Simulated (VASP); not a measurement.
# BeSe (F-43m) in VASP: notebook

BeSe is run at these levels: PBE; tasks: single point, relaxation of cell and atoms.

Program: VASP 6.6.1. These are calculated values, not measurements. Logs are shortened: lines on timing, memory, paths and dates and some standing lists are left out, and cuts for length are marked.

## (1) The cell of the first run

Symmetry: F-43m, No. 216, cubic system. Conventional cell: a = 5.178 Å, b = 5.178 Å, c = 5.178 Å, α = 90.00°, β = 90.00°, γ = 90.00°. Be (site symmetry -43m) has 4 Se at 2.24 Å within 3.0 Å. Se (site symmetry -43m) has 4 Be at 2.24 Å within 3.0 Å.

## (2) Single point, PBE

INCAR reads:

```
SYSTEM = BeSe
ALGO = Normal
EDIFF = 1E-6
ENCUT = 520
GGA = PE
ISIF = 2
ISMEAR = -1
LASPH = .TRUE.
LCHARG = .TRUE.
LELF = .TRUE.
LREAL = .FALSE.
LVHAR = .TRUE.
LWAVE = .FALSE.
NBANDS = 11
NELM = 80
PREC = Accurate
SIGMA = 0.01
```

KPOINTS reads:

```
k-points
0
G
  9 9 9
  0 0 0
```

POSCAR reads:

```
BeSe
1.0
    0.0000000000      2.5888721533      2.5888721533
    2.5888721533      0.0000000000      2.5888721533
    2.5888721533      2.5888721533      0.0000000000
Be Se
1 1
Direct
    0.0000000000      0.0000000000      0.0000000000
    0.7500000000      0.7500000000      0.7500000000
```

Potentials or basis: VASP PAW PBE potentials, release 64 (Be, Se).

Command:

```console
$ cat potpaw_PBE.64/Be/POTCAR potpaw_PBE.64/Se/POTCAR > POTCAR
$ mpirun -np 1 vasp_std > vasp.out
```

OUTCAR:

```text
SYSTEM = BeSe
   EDIFF = 1E-6
   ENCUT = 520
   GGA = PE
   ISIF = 2
   ISMEAR = -1
   LASPH = .TRUE.
   LREAL = .FALSE.
   NELM = 80
   PREC = Accurate

 ion  position               nearest neighbor table
   1  0.000  0.000  0.000-   2 2.24   2 2.24   2 2.24   2 2.24
   2  0.750  0.750  0.750-   1 2.24   1 2.24   1 2.24   1 2.24

  LATTYP: Found a face centered cubic cell.
 ALAT       =     5.1777443066

  Lattice vectors:

 A1 = (   0.0000000000,   2.5888721533,   2.5888721533)
 A2 = (   2.5888721533,   0.0000000000,   2.5888721533)
 A3 = (   2.5888721533,   2.5888721533,   0.0000000000)

Analysis of symmetry for initial positions (statically):
=====================================================================
 Subroutine PRICEL returns:
 Original cell was already a primitive cell.

 Routine SETGRP: Setting up the symmetry group for a
 face centered cubic supercell.

 Subroutine GETGRP returns: Found 24 space group operations
 (whereof 24 operations were pure point group operations)
 out of a pool of 48 trial point group operations.

The static configuration has the point symmetry T_d .

Analysis of symmetry for dynamics (positions and initial velocities):
=====================================================================
 Subroutine PRICEL returns:
 Original cell was already a primitive cell.

 Routine SETGRP: Setting up the symmetry group for a
 face centered cubic supercell.

 Subroutine GETGRP returns: Found 24 space group operations
 (whereof 24 operations were pure point group operations)
 out of a pool of 48 trial point group operations.

The dynamic configuration has the point symmetry T_d .

 Subroutine INISYM returns: Found 24 space group operations
 (whereof 24 operations are pure point group operations),
 and found     1 'primitive' translations

----------------------------------------------------------------------------------------

                                     Primitive cell

  volume of cell :      34.7026

  direct lattice vectors                    reciprocal lattice vectors
     0.000000000  2.588872153  2.588872153    -0.193134296  0.193134296  0.193134296
     2.588872153  0.000000000  2.588872153     0.193134296 -0.193134296  0.193134296
     2.588872153  2.588872153  0.000000000     0.193134296  0.193134296 -0.193134296

  length of vectors
     3.661218110  3.661218110  3.661218110     0.334518413  0.334518413  0.334518413

  position of ions in fractional coordinates (direct lattice)
     0.000000000  0.000000000  0.000000000
     0.750000000  0.750000000  0.750000000

[... 79 lines left out ...]
   NSW    =      0    number of steps for IOM
   IBRION =     -1    ionic relax: 0-MD 1-quasi-New 2-CG
   NFREE  =      0    steps in history (QN), initial steepest desc. (CG)
   ISIF   =      2    stress and relaxation
   ISYM   =      2    0-nonsym 1-usesym 2-fastsym
   POTIM  = 0.5000    time-step for ionic-motion
   TEBEG  =    0.0;   TEEND  =   0.0 temperature during run
   PSTRESS=    0.0 pullay stress
   NELECT =       8.0000    total number of electrons
   NUPDOWN=      -1.0000    fix difference up-down
   EMIN   =  10.00;   EMAX   =-10.00  energy-range for DOS
   EFERMI =   0.00;   METHOD = LEGACY
   ISMEAR =    -1;   SIGMA  =   0.01  broadening in eV -4-tet -1-fermi 0-gaus
   EFERMI_NEDOS =   21; number of points for ismear=-14 and -15
   IALGO  =     38    algorithm
   IMIX   =      4    mixing-type and parameters
     AMIX     =   0.40;   BMIX     =  1.00
     AMIX_MAG =   1.60;   BMIX_MAG =  1.00
  volume/ion in A,a.u.               =      17.35       117.09
  Fermi-wavevector in a.u.,A,eV,Ry     =   1.003809  1.896923 13.709660  1.007632
  Thomas-Fermi vector in A             =   2.136384
   LORBIT       =      0    0 simple, 1 ext, 2 COOP (PROOUT), +10 PAW based schemes
   GGA     = PE    functional components
   LHFCALC =     F    Hartree Fock is set to
   AEXX    =    0.0000 exact exchange contribution
   IVDW    =     0    specifies the selected vdW correction
   LEPSILON=     F    determine dielectric tensor
   LRPA    =     F    only Hartree local field effects (RPA)
 non-spin polarized calculation
  energy-cutoff  :      520.00
  volume of cell :       34.70
 maximum number of plane-waves:       950
   NGX = 13   NGY = 13   NGZ = 13

 number of electron       7.9999999 magnetization

 Free energy of the ion-electron system (eV)
  ---------------------------------------------------
  ext. energy  EPLUGINS =         0.00000000
  ---------------------------------------------------
  free energy    TOTEN  =        -8.85942612 eV

  energy without entropy =       -8.85942612  energy(sigma->0) =       -8.85942612

 E-fermi :   3.4483     XC(G=0):  -9.3514

 val. band max:        3.1747273477   @ k =   0.0000   0.0000   0.0000
 cond. band min:       5.9143816243   @ k =   0.4444   0.4444   0.0000
 fundamental gap:      2.7396542766
 Fermi energy:         3.4483185140

 k-point     1 :       0.0000    0.0000    0.0000
  band No.  band energies     occupation
      1     -10.4995      2.00000
      2       3.1747      2.00000
      3       3.1747      2.00000
      4       3.1747      2.00000
      5       7.3968      0.00000
      6       8.1866      0.00000
      7       8.1866      0.00000
      8       8.1866      0.00000
      9      15.0966      0.00000
     10      15.6326      0.00000
     11      15.6326      0.00000
[... 309 lines left out ...]
 k-point    24 :       0.4444    0.4444    0.0000
  band No.  band energies     occupation
      1      -8.8344      2.00000
      2      -1.6763      2.00000
      3       0.6394      2.00000
      4       0.6394      2.00000
      5       5.9144      0.00000
      6       7.4605      0.00000
      7      14.3804      0.00000
      8      14.3804      0.00000
      9      16.8814      0.00000
     10      18.1811      0.00000
     11      19.3600      0.00000

 [... further k-points ...]
[... 5 lines left out ...]
  --------------------------------------------------------------------------------------
  -------------------------------------------------------------------------------------
  Total        0.0396351      0.0396351      0.0396351      0.0000000     -0.0000000      0.0000000
  in kB        1.8299068      1.8299068      1.8299068      0.0000000     -0.0000000      0.0000000
  external PRESSURE =       1.8299068 kB  Pullay stress =       0.0000000 kB

 VOLUME and BASIS-vectors are now :
 -----------------------------------------------------------------------------
  energy-cutoff  :      520.00
  volume of cell :       34.70
      direct lattice vectors                 reciprocal lattice vectors
     0.000000000  2.588872153  2.588872153    -0.193134296  0.193134296  0.193134296
     2.588872153  0.000000000  2.588872153     0.193134296 -0.193134296  0.193134296
     2.588872153  2.588872153  0.000000000     0.193134296  0.193134296 -0.193134296

 POSITION                                       TOTAL-FORCE (eV/Angst)
 -----------------------------------------------------------------------------------
      0.00000      0.00000      0.00000        -0.000000     -0.000000     -0.000000
      3.88331      3.88331      3.88331         0.000000      0.000000      0.000000
 -----------------------------------------------------------------------------------
    total drift:                               -0.000000     -0.000000     -0.000000

  FREE ENERGIE OF THE ION-ELECTRON SYSTEM (eV)
  ---------------------------------------------------
  free  energy   TOTEN  =        -8.8594261202 eV

  energy  without entropy=       -8.8594261202  energy(sigma->0) =       -8.85942612
```

OSZICAR:

```text
N       E                     dE             d eps       ncg     rms          rms(c)
DAV:   1     0.211027697389E+02    0.21103E+02   -0.36334E+03   778   0.613E+02
DAV:   2    -0.765845065487E+01   -0.28761E+02   -0.27378E+02  1004   0.104E+02
DAV:   3    -0.896328174016E+01   -0.13048E+01   -0.13020E+01   994   0.234E+01
DAV:   4    -0.896929241517E+01   -0.60107E-02   -0.60098E-02   911   0.175E+00
DAV:   5    -0.896931231316E+01   -0.19898E-04   -0.19898E-04   995   0.105E-01    0.330E+00
DAV:   6    -0.888831652363E+01    0.80996E-01   -0.45742E-02   877   0.110E+00    0.206E+00
DAV:   7    -0.885815129226E+01    0.30165E-01   -0.85176E-02   933   0.151E+00    0.242E-01
DAV:   8    -0.885920728661E+01   -0.10560E-02   -0.22849E-03   878   0.274E-01    0.635E-02
DAV:   9    -0.885941265500E+01   -0.20537E-03   -0.23996E-04   957   0.987E-02    0.304E-02
DAV:  10    -0.885942010705E+01   -0.74520E-05   -0.13994E-05   929   0.191E-02    0.748E-03
DAV:  11    -0.885942605747E+01   -0.59504E-05   -0.81282E-06   914   0.164E-02    0.232E-03
DAV:  12    -0.885942612019E+01   -0.62717E-07   -0.24955E-07   715   0.308E-03
   1 F= -.88594261E+01 E0= -.88594261E+01  d E =-.306349E-14
```

stdout:

```text
POSCAR found type information on POSCAR BeSe
 POSCAR found :  2 types and       2 ions
 scaLAPACK will be used
 LDA part: xc-table for (Slater+PW92), standard interpolation
 POSCAR, INCAR and KPOINTS ok, starting setup
 FFT: planning ... GRIDC
 FFT: planning ... GRID_SOFT
 FFT: planning ... GRID
 WAVECAR not read
 entering main loop
```

Wall time 21 s (1 thread of AMD EPYC 7R13, shared host); peak memory 0.16 GiB.

What came out:

```
Free energy            : -8.8594 eV
Pressure               : 0.2 GPa
Band gap on the k mesh : 2.74 eV (least direct gap 4.22 eV)
```

Levels at points of the mesh, in eV from the valence-band top:
```csv
k point,band 1,band 2,band 3,band 4,band 5,band 6,band 7,band 8
"(0.00, 0.00, 0.00)",-13.67,0.00,0.00,0.00,4.22,5.01,5.01,5.01
```

Caveat: an odd mesh through Γ misses points on the zone boundary, where band edges can lie.

## (3) Relaxation of cell and atoms, PBE

This run uses another cell than the first one, of 17.25 Å³/atom.

INCAR reads:

```
SYSTEM = BeSe
PREC = Accurate
ENCUT = 600
EDIFF = 1E-6
ISMEAR = -1
SIGMA = 0.01
LREAL = .FALSE.
LASPH = .TRUE.
NELM = 100
ALGO = Normal
ISIF = 3
LWAVE = .FALSE.
LCHARG = .FALSE.
GGA = PE
IBRION = 2
NSW = 80
EDIFFG = -0.01
```

KPOINTS reads:

```
Automatic mesh
0
G
  9 9 9
  0 0 0
```

POSCAR reads:

```
BeSe
1.0
    0.0000000000      2.5839687000      2.5839687000
    2.5839687000      0.0000000000      2.5839687000
    2.5839687000      2.5839687000      0.0000000000
Be Se
1 1
Direct
    0.0000000000      0.0000000000      0.0000000000
    0.7500000000      0.7500000000      0.7500000000
```

Potentials or basis: VASP PAW PBE potentials, release 64 (Be, Se).

Command:

```console
$ cat potpaw_PBE.64/Be/POTCAR potpaw_PBE.64/Se/POTCAR > POTCAR
$ mpirun -np 1 vasp_std > vasp.out
```

Wall time 50 s (1 thread of AMD EPYC 7R13, shared host); peak memory 0.18 GiB.

It converged, with:

| Property | Result |
| --- | --- |
| Free energy | -8.8595 eV |
| Relaxed volume | 17.39 Å³/atom |
| Relaxed cell | a = 3.664 Å, b = 3.664 Å, c = 3.664 Å, α = 60.00°, β = 60.00°, γ = 60.00° |
| Space group after relaxing (to 0.1 Å) | F-43m (No. 216) |
| Energy gained by relaxing | 0.3 meV/atom |
| Ionic steps | 3 |
| Pressure after relaxing | 0.0 GPa |
| Band gap on the k mesh | 2.74 eV (least direct gap 4.21 eV) |

Step by step:
```tsv
step	energy change (eV)	largest force (eV/Å)	pressure (GPa)	volume (Å³)
1	0.0000	0.0000	0.62	34.51
2	-0.0005	0.0000	-0.12	34.84
3	-0.0005	0.0000	0.00	34.78
```

Final structure:
```
Be Se
1.0
     0.00000    2.59087    2.59087
     2.59087    0.00000    2.59087
     2.59087    2.59087    0.00000
Be Se
1 1
Direct
  0.00000 0.00000 0.00000
  0.75000 0.75000 0.75000
```

Levels at points of the mesh, in eV from the valence-band top:
```csv
k point,band 2,band 3,band 4,band 5,band 6,band 7
"(0.00, 0.00, 0.00)",0.00,0.00,0.00,4.21,5.01,5.01
```

Caveat: an odd mesh through Γ misses points on the zone boundary, where band edges can lie.
